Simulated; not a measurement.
BaFeO3 under changes of volume

One of the cells (12.993 Å³/atom); the others are scaled copies at fixed shape and fractional positions:

```
CELL_PARAMETERS angstrom
4.02000 0.00000 0.00000
0.00000 4.02000 0.00000
0.00000 0.00000 4.02000
ATOMIC_POSITIONS crystal
Ba 0.00000 0.00000 0.00000
Fe 0.50000 0.50000 0.50000
O 0.50000 0.00000 0.50000
O 0.00000 0.50000 0.50000
O 0.50000 0.50000 0.00000
```

| Property | Result |
| --- | --- |
| Program | unnamed code |
| Functional | PBE |
| Potentials or basis | all-electron LAPW, scalar-relativistic |
| Cutoff | 406 eV (chosen from the basis error) |
| Basis error allowed | 0.001 eV/atom |
| k mesh | 7 × 7 × 7 |
| Occupations | fermi-dirac, width 0.05 eV |
| Spin | collinear spin, ferromagnetic start |
| Starting moments | [0.0, 3.0, 0.0, 0.0, 0.0] μB |

| volume (Å³/atom) | energy over the lowest point (meV/atom) | pressure (GPa) | moment (μB per cell) |
| --- | --- | --- | --- |
| 12.213 | 1.29 | 2.3 | 3.82 |
| 12.473 | 0.00 | -0.8 | 3.83 |
| 12.733 | ? | ? | ? |
| 12.993 | 10.99 | -5.9 | 3.86 |
| 13.253 | 22.39 | -8.1 | 3.87 |
| 13.513 | 37.18 | -10.0 | 3.89 |
| 13.773 | 54.97 | -11.7 | 3.90 |

Question: What does the run at 12.733 Å³/atom give?

Answer: Energy over the lowest point 3.39 meV/atom; pressure -3.5 GPa; moment 3.85 μB per cell.

Worked out: A Birch-Murnaghan fit of order 3 (a polynomial in V^(-2/3)) to the other rows has its minimum at 12.41 Å³/atom with B0 = V·E''(V) = 142 GPa and B' = 4.3. It gives 3.39 meV/atom at 12.733 Å³/atom, against the run's 3.39, and -dE/dV = -3.4 GPa, against -3.5. A straight line through the other rows of the moment, of slope 0.0528 μB per Å³/atom, gives 3.85 μB, against the run's 3.85.

Energies are extrapolated to zero smearing.

Caveats: a cell with one magnetic atom can't hold antiferromagnetic order, which such compounds often take.

Cost: 7 timed runs behind this (PBE single point; inputs of 5 atoms) needed 7.7 to 8 s of wall time each (median 7.9 s), on 4 threads of AMD EPYC 9R45 (Zen 5). Launch command: `dft run input.yaml --threads 4 --pin off --max-ram 14336MiB --backend cpu --events-out ev --progress --plain --runs-dir out`. The hosts were shared, so the times are rough. The program was a development build.
